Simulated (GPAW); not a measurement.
# TePb (Pm-3m) in GPAW: further runs, part 2 of 2

GPAW 26.7.0. The steps go on from the part before.

### 3 Relaxation of cell and atoms, BLYP+D3(BJ)

Input file run.py:

```python
from ase.calculators.mixing import SumCalculator
from ase.filters import FrechetCellFilter
from ase.io import read, write
from ase.optimize import BFGS
from dftd3.ase import DFTD3
from gpaw import GPAW, PW, setup_paths

setup_paths.insert(0, '.')

atoms = read('POSCAR')

calc = GPAW(mode=PW(600),
            xc='BLYP',
            kpts={'size': (7, 7, 7), 'gamma': True},
            occupations={'name': 'fermi-dirac', 'width': 0.05},
            nbands=19,
            convergence={'density': 1e-05, 'forces': 0.0001},
            eigensolver='davidson',
            maxiter=150,
            txt='gpaw.txt')
atoms.calc = SumCalculator([calc, DFTD3(method='blyp', damping='d3bj')])
opt = BFGS(FrechetCellFilter(atoms), trajectory='relax.traj', logfile='-')
done = opt.run(fmax=0.02, steps=60)
calc.write('gs.gpw')
write('result.traj', atoms)
print('Converged:', done)
print('Cell:', atoms.cell.cellpar().round(4))
print('Volume:', round(atoms.get_volume(), 4))
print(atoms.get_scaled_positions().round(5))
```

Input file POSCAR:

```
TePb
1.0
    4.0022870000      0.0000000000      0.0000000000
    0.0000000000      4.0022870000      0.0000000000
    0.0000000000      0.0000000000      4.0022870000
Pb Te
1 1
Direct
    0.0000000000      0.0000000000      0.0000000000
    0.5000000000      0.5000000000      0.5000000000
```

Potentials or basis: PAW data sets generated in the run's folder for this functional, pw.

Command:

```
$ gpaw-setup -f BLYP Pb Te
$ OMP_NUM_THREADS=1 python run.py
```

Run time: 78 s. Hardware: 1 thread of Arm Neoverse V1, shared host; peak memory 0.22 GiB.

The run converged. Its results:

* Free energy: -8.0092 eV
* Relaxed volume: 31.20 Å³/atom
* Relaxed cell: a = 3.966 Å, b = 3.966 Å, c = 3.966 Å, α = 90.00°, β = 90.00°, γ = 90.00°
* Space group after relaxing (to 0.05 Å): Pm-3m (No. 221)
* Energy gained by relaxing: 1.4 meV/atom
* Ionic steps: 6
* Pressure after relaxing: -0.1 GPa
* Band gap on the k mesh: none (metal or under the smearing width)
* Dispersion energy per atom: -1.035 eV

The path:
```tsv
step	energy change (eV)	largest force (eV/Å)	pressure (GPa)	volume (Å³)
1	0.0000	0.0000	-0.15	64.11
2	0.0000	0.0000	-0.18	64.07
3	-0.0002	0.0000	-0.33	63.88
4	-0.0012	0.0000	-0.45	63.45
5	-0.0023	0.0000	0.25	61.83
6	-0.0028	0.0000	-0.10	62.40
```

Final structure:
```cif
data_structure
_symmetry_space_group_name_H-M 'P 1'
_symmetry_Int_Tables_number 1
_cell_length_a 3.9663
_cell_length_b 3.9663
_cell_length_c 3.9663
_cell_angle_alpha 90.000
_cell_angle_beta 90.000
_cell_angle_gamma 90.000
_cell_volume 62.40
loop_
_atom_site_label
_atom_site_type_symbol
_atom_site_fract_x
_atom_site_fract_y
_atom_site_fract_z
_atom_site_occupancy
Pb1 Pb 0.00000 0.00000 0.00000 1
Te1 Te 0.50000 0.50000 0.50000 1
```

Levels at points of the mesh, in eV from the Fermi level:
```csv
k point,band 7,band 8,band 9,band 10,band 11,band 12,band 13,band 14
"(0.00, 0.00, 0.00)",-6.82,-1.62,-1.62,-1.62,4.36,4.36,5.23,5.23
```

Caveat: the real-space grid changes only in steps as the cell moves; pairwise dispersion overbinds metals, which lowers pressure and volume. The run has no spin-orbit coupling, so splittings on Pb, Te are missing.

### 4 Relaxation of cell and atoms, BLYP+D4

run.py, as its differences from that of step 3:

```diff
@@ -4,3 +4,3 @@
 from ase.optimize import BFGS
-from dftd3.ase import DFTD3
+from dftd4.ase import DFTD4
 from gpaw import GPAW, PW, setup_paths
@@ -9,3 +9,3 @@
 
-atoms = read('POSCAR')
+atoms = read('TePb.xyz')
 
@@ -20,5 +20,5 @@
             txt='gpaw.txt')
-atoms.calc = SumCalculator([calc, DFTD3(method='blyp', damping='d3bj')])
+atoms.calc = SumCalculator([calc, DFTD4(method='blyp')])
 opt = BFGS(FrechetCellFilter(atoms), trajectory='relax.traj', logfile='-')
-done = opt.run(fmax=0.02, steps=60)
+done = opt.run(fmax=0.02, steps=100)
 calc.write('gs.gpw')
```

Input file TePb.xyz:

```xyz
2
Lattice="4.0022870000 0.0000000000 0.0000000000 0.0000000000 4.0022870000 0.0000000000 0.0000000000 0.0000000000 4.0022870000" Properties=species:S:1:pos:R:3 pbc="T T T"
Pb     0.0000000000      0.0000000000      0.0000000000
Te     2.0011435000      2.0011435000      2.0011435000
```

Command:

```
$ gpaw-setup -f BLYP Pb Te
$ OMP_NUM_THREADS=1 python run.py
```

Run time: 98 s. Hardware: 1 thread of Arm Neoverse V1, shared host; peak memory 0.25 GiB.

Results (log left out):

```
Free energy                            : -7.8124 eV
Relaxed volume                         : 32.67 Å³/atom
Relaxed cell                           : a = 4.028 Å, b = 4.028 Å, c = 4.028 Å, α = 90.00°, β = 90.00°, γ = 90.00°
Space group after relaxing (to 0.05 Å) : Pm-3m (No. 221)
Energy gained by relaxing              : 15.4 meV/atom
Ionic steps                            : 7
Pressure after relaxing                : 0.1 GPa
Band gap on the k mesh                 : none (metal or under the smearing width)
Dispersion energy per atom             : -0.903 eV
```

Step by step:
```
step  energy change (eV)  largest force (eV/Å)  pressure (GPa)  volume (Å³)
   1              0.0000                0.0000            9.79        64.11
   2             -0.0202                0.0000           -1.76        66.86
   3             -0.0247                0.0000           -1.57        66.42
   4              0.0656                0.0000            6.53        63.07
   5             -0.0299                0.0000           -0.86        65.73
   6             -0.0309                0.0000           -0.16        65.40
   7             -0.0309                0.0000            0.06        65.33
```

Final structure:
```yaml
crystal:
  lattice:
    - [4.02753, 0.00000, 0.00000]
    - [0.00000, 4.02753, 0.00000]
    - [0.00000, 0.00000, 4.02753]
  atoms:
    - { symbol: Pb, position: [0.00000, 0.00000, 0.00000] }
    - { symbol: Te, position: [0.50000, 0.50000, 0.50000] }
```

Levels at points of the mesh, in eV from the Fermi level:
```
           k point  band 7  band 8  band 9  band 10  band 11  band 12  band 13  band 14
(0.00, 0.00, 0.00)   -6.98   -1.54   -1.54    -1.54     4.40     4.40     4.91     4.91
```

Caveat: the real-space grid changes only in steps as the cell moves; pairwise dispersion overbinds metals, which lowers pressure and volume.

### 5 Single point, PBE

Input file run.py:

```python
from ase.dft.bandgap import bandgap
from ase.io import read, write
from ase.units import GPa
from gpaw import GPAW, PW

atoms = read('TePb.xyz')

calc = GPAW(mode=PW(600),
            xc='PBE',
            kpts={'size': (7, 7, 7), 'gamma': True},
            occupations={'name': 'methfessel-paxton', 'order': 0, 'width': 0.028999999999999998},
            nbands=19,
            convergence={'density': 1e-05, 'energy': 1e-05},
            maxiter=150,
            txt='gpaw.txt')
atoms.calc = calc
energy = atoms.get_potential_energy()
forces = atoms.get_forces()
stress = atoms.get_stress()
calc.write('gs.gpw')
write('result.traj', atoms)
print(f'Energy: {energy:.6f} eV')
print('Forces (eV/A):')
print(forces.round(4))
print('Stress (GPa):', (stress / GPa).round(3))
print('Fermi level:', round(calc.get_fermi_level(), 4), 'eV')
print(f'Gap: {bandgap(calc)[0]:.4f} eV, direct: {bandgap(calc, direct=True)[0]:.4f} eV')
```

TePb.xyz is that of step 4.

Potentials or basis: GPAW PAW data sets (gpaw-data 1.2.1), pw.

Command:

```
$ OMP_NUM_THREADS=1 python run.py
```

gpaw.txt:

```text
__  _  _
 | _ |_)|_||  |
 |__||  | ||/\| - 26.7.0

Input parameters:
  mode=PW(ecut=600.0),
  convergence={'density': 1e-05, 'energy': 1e-05},
  kpts=MonkhorstPack(size=(7, 7, 7), gamma=True),
  maxiter=150,
  nbands=19,
  occupations=Occupations(name='methfessel-paxton', order=0, width=0.028999999999999998),
  xc=XC(name='PBE')

Diagonalizing LCAO Hamiltonian
Converting LCAO to pw mode
   .---------.
  /|         |
 * |         |
 | |         |
 | |   Te    |
 | .---------.
 |/         /
 Pb--------*

Atoms  # Å, Bohr magnetons
|   | symbol |        x |        y |        z |    initial magnetic moments |
|---|--------|----------|----------|----------|-----------------------------|
| 0 |     Pb | 0.000000 | 0.000000 | 0.000000 | ( 0.0000,  0.0000,  0.0000) |
| 1 |     Te | 2.001143 | 2.001143 | 2.001143 | ( 0.0000,  0.0000,  0.0000) |

Unit cell  # Å
| periodic |        x |        y |        z |  lengths |    angles |
|----------|----------|----------|----------|----------|-----------|
[... 203 lines left out ...]
|iter:  12| |   -7.341808c| -8.71c| -5.97c|

Converged in 12 steps
Energy contributions relative to reference atoms: (reference = -752065.146798)

Energy contributions:
  Kinetic:          14.729782
  Coulomb:         -15.375918
  Zero:              0.129300
  External:          0.000000
  Xc:               -6.823884
  Entropy:          -0.002175
  Spinorbit:         0.000000
  ----------------------------
  Free energy:      -7.342895
  Extrapolated:     -7.341808

dipole moment: (-16.904907, -16.904907, -16.904907)  # |e|*Ang

Fermi level: 6.429
Eigenvalues  # (at kpt = [0.000, 0.000, 0.000])
| band index |      eig [eV] | occ [0-2] |
|------------|---------------|-----------|
|          0 |       -10.726 |     2.000 |
|        ... |               |           |
|          2 |       -10.647 |     2.000 |
|          3 |       -10.647 |     2.000 |
|          4 |       -10.647 |     2.000 |
|          5 |        -5.699 |     2.000 |
|          6 |        -0.282 |     2.000 |
|          7 |         4.856 |     2.000 |
[... 9 lines left out ...]
|         17 |        17.634 |     0.000 |
|         18 |        17.634 |     0.000 |

No gap
No difference between direct/indirect transitions

Forces  # eV/Ang
|       x |       y |       z |
|---------|---------|---------|
| 0.00000 | 0.00000 | 0.00000 |  # Pb   0
| 0.00000 | 0.00000 | 0.00000 |  # Te   1

Stress tensor  # eV/Ang^3
|        x |        y |        z |
|----------|----------|----------|
| 0.001074 | 0.000000 | 0.000000 |
| 0.000000 | 0.001074 | 0.000000 |
| 0.000000 | 0.000000 | 0.001074 |

# Writing to gs.gpw (mode='')
```

stdout:

```text
Energy: -7.341808 eV
Forces (eV/A):
[[0. 0. 0.]
 [0. 0. 0.]]
Stress (GPa): [0.172 0.172 0.172 0.    0.    0.   ]
Fermi level: 6.429 eV
Gap: 0.0000 eV, direct: 0.0000 eV
```

It took 16 s on 1 thread of Arm Neoverse V1, shared host; peak memory 0.16 GiB.

Results:

```yaml
Free_energy: -7.3429 eV
Pressure: -0.2 GPa
Band_gap_on_the_k_mesh: none (metal or under the smearing width)
```

The run has no spin-orbit coupling, so splittings on Pb, Te are missing.

### 6 Summary

| task | level | potentials or basis | cell | smearing | optimizer | fmax | max steps | convergence | eigensolver | gap on the mesh (eV) | pressure (GPa) | relaxed volume (Å³/atom) |
| --- | --- | --- | --- | --- | --- | --- | --- | --- | --- | --- | --- | --- |
| relaxation of cell and atoms | revPBE+D4 | the program's PAW data sets (release 1.2.1) made for this functional, pw | relaxed | fermi-dirac 0.05 eV | BFGS | 0.02 eV/Å | 40 | density=1e-05 forces=0.0001 | - | none | -0.1 | 32.42 |
| relaxation of cell and atoms | BLYP+D3(BJ) | PAW data sets generated in the run's folder for this functional, pw | relaxed | fermi-dirac 0.05 eV | BFGS | 0.02 eV/Å | 60 | density=1e-05 forces=0.0001 | davidson | none | -0.1 | 31.20 |
| relaxation of cell and atoms | BLYP+D4 | PAW data sets generated in the run's folder for this functional, pw | relaxed | fermi-dirac 0.05 eV | BFGS | 0.02 eV/Å | 100 | density=1e-05 forces=0.0001 | davidson | none | 0.1 | 32.67 |
| single point | PBE | GPAW PAW data sets (gpaw-data 1.2.1), pw | as given | gaussian 0.029 eV | - | - | - | - | - | none | -0.2 | - |

Alike in all rows: no spin polarisation; k mesh 7 × 7 × 7; cutoff (eV) 600.

Caveats: the real-space grid changes only in steps as the cell moves (some runs); pairwise dispersion overbinds metals, which lowers pressure and volume (some runs).

Total energies depend on the potentials used, so only differences within one code and one set of settings carry meaning.
